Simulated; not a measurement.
## Gradients around a point defect in AlN with oxygen replacing N

Defect: oxygen replacing N, cell charge +1, 48 atoms; a supercell of AlN (wurtzite type, P6_3mc) built from a COD entry, with the ions relaxed around the defect (PBE).

```cif
data_structure
_symmetry_space_group_name_H-M 'P 1'
_symmetry_Int_Tables_number 1
_cell_length_a 9.3300
_cell_length_b 6.2200
_cell_length_c 9.9600
_cell_angle_alpha 90.000
_cell_angle_beta 90.000
_cell_angle_gamma 120.000
_cell_volume 500.57
loop_
_atom_site_label
_atom_site_type_symbol
_atom_site_fract_x
_atom_site_fract_y
_atom_site_fract_z
_atom_site_occupancy
Al1 Al 0.22234 0.16673 0.99114 1
Al2 Al 0.22231 0.16670 0.50301 1
Al3 Al 0.22353 0.66768 0.99894 1
Al4 Al 0.22308 0.66734 0.50078 1
Al5 Al 0.55607 0.16597 0.99892 1
Al6 Al 0.55585 0.16660 0.50063 1
Al7 Al 0.55597 0.66804 0.99899 1
Al8 Al 0.55539 0.66682 0.50081 1
Al9 Al 0.88772 0.16560 0.99903 1
Al10 Al 0.88826 0.16578 0.50042 1
Al11 Al 0.88769 0.66597 0.99919 1
Al12 Al 0.88849 0.66677 0.50049 1
Al13 Al 0.10743 0.33795 0.25161 1
Al14 Al 0.11048 0.33359 0.75027 1
Al15 Al 0.10747 0.82327 0.25166 1
Al16 Al 0.11052 0.83216 0.75032 1
Al17 Al 0.45183 0.33884 0.25188 1
Al18 Al 0.44540 0.33402 0.75036 1
Al19 Al 0.44549 0.83410 0.25151 1
Al20 Al 0.44465 0.83350 0.74958 1
Al21 Al 0.77758 0.33314 0.25012 1
Al22 Al 0.77786 0.33343 0.74970 1
Al23 Al 0.77702 0.83283 0.25076 1
Al24 Al 0.77783 0.83333 0.74965 1
O25 O 0.22227 0.16670 0.18962 1
N26 N 0.22221 0.16666 0.69318 1
N27 N 0.22322 0.66746 0.19061 1
N28 N 0.22166 0.66624 0.69136 1
N29 N 0.55422 0.16591 0.19042 1
N30 N 0.55551 0.16713 0.69113 1
N31 N 0.55380 0.66507 0.19046 1
N32 N 0.55535 0.66600 0.69122 1
N33 N 0.88958 0.16581 0.19047 1
N34 N 0.88925 0.16697 0.69105 1
N35 N 0.88979 0.66876 0.19056 1
N36 N 0.88939 0.66701 0.69110 1
N37 N 0.11212 0.33238 0.43947 1
N38 N 0.11129 0.33330 0.94312 1
N39 N 0.11222 0.83587 0.43950 1
N40 N 0.11127 0.83364 0.94314 1
N41 N 0.44252 0.33178 0.43966 1
N42 N 0.44412 0.33303 0.94295 1
N43 N 0.44455 0.83349 0.44131 1
N44 N 0.44450 0.83342 0.94072 1
N45 N 0.77813 0.33381 0.44040 1
N46 N 0.77793 0.33351 0.94109 1
N47 N 0.77726 0.83272 0.44084 1
N48 N 0.77762 0.83315 0.94088 1
```

Atom numbers follow the list; atoms alike are taken as one site, whose name carries the number of the first.

The defect sits at fractional position (0.2223, 0.1667, 0.1896).

Computed with an electronic-structure code: DFT, PBE, plane waves and PAW (field gradients read without the response of the frozen cores, which leaves them typically 4 to 6 % off), scalar-relativistic, 420 eV cutoff, Γ-centred 3×4×3 k-points, Fermi–Dirac smearing 0.01 eV, cell charge +1.

C_Q = eQV_zz/h, which is 24.18 MHz for Q = 1 b and V_zz = 10²¹ V/m²; η = (V_xx − V_yy)/V_zz.

Moments used: Q(17O) = -25.58 mb; Q(27Al) = 146.6 mb; Q(14N) = 20.44 mb.

Problem. List the sites by distance from the defect with their parameters.

Solution. The run is not spin-polarised.

```tsv
site	atoms alike	distance (Å)	V_zz (10²¹ V/m²)	η	C_Q (MHz)
O	1	0.00	-0.53	0.50	0.326
Al15	1	1.95	3.53	0.17	12.5
Al13	1	1.95	3.52	0.16	12.5
Al17	1	1.96	3.75	0.16	13.3
Al1	1	1.98	4.61	0.01	16.3
N40	1	3.04	0.42	0.18	0.209
N38	1	3.04	0.43	0.18	0.211
N42	1	3.04	0.40	0.12	0.198
N41	1	3.06	0.44	0.22	0.215
N34	1	5.86	0.13	0.53	0.066
Al22	1	6.46	0.58	0.08	2.07
```

The nearest sites are listed, then the nearest (where missing) and the farthest of each element: 11 of 48 sites, with |V_zz| up to 0.92 on the others.

In the pure host the sites of Al and N aren't cubic and carry a gradient already, which isn't given here, so their values aren't the defect's effect alone.

The impurity has 4 Al at 1.95–1.98 Å; also 1 Al at 3.12 Å.

The defect repeats with the cell of 48 atoms, so it feels its images. N34 and Al22 lie about as near to a second image as to the first, so V_zz and η there (zeros too) aren't those beside a lone defect. The shape of the repeated cell lowers the symmetry of the defect's site from 3m to 1, so η and the spread among like neighbours partly reflect the cell. A uniform background compensates the cell's charge. The cell keeps the host's lattice, and with the defect in it the PBE pressure is 6 GPa (in a charged cell this depends on the convention for the mean potential).

Time and hardware: the run behind this (48 atoms in its input) took 2.6 min of wall time on 4 threads of Intel Xeon Platinum 8259CL (Skylake/Cascade Lake), with a peak memory of 2.5 GiB. The command was `dft run input.yaml --threads 4 --pin off --max-ram 8192MiB --backend cpu --events-out ev --progress --plain --runs-dir out`. The machine was shared, so the time is rough. The program was a development build.
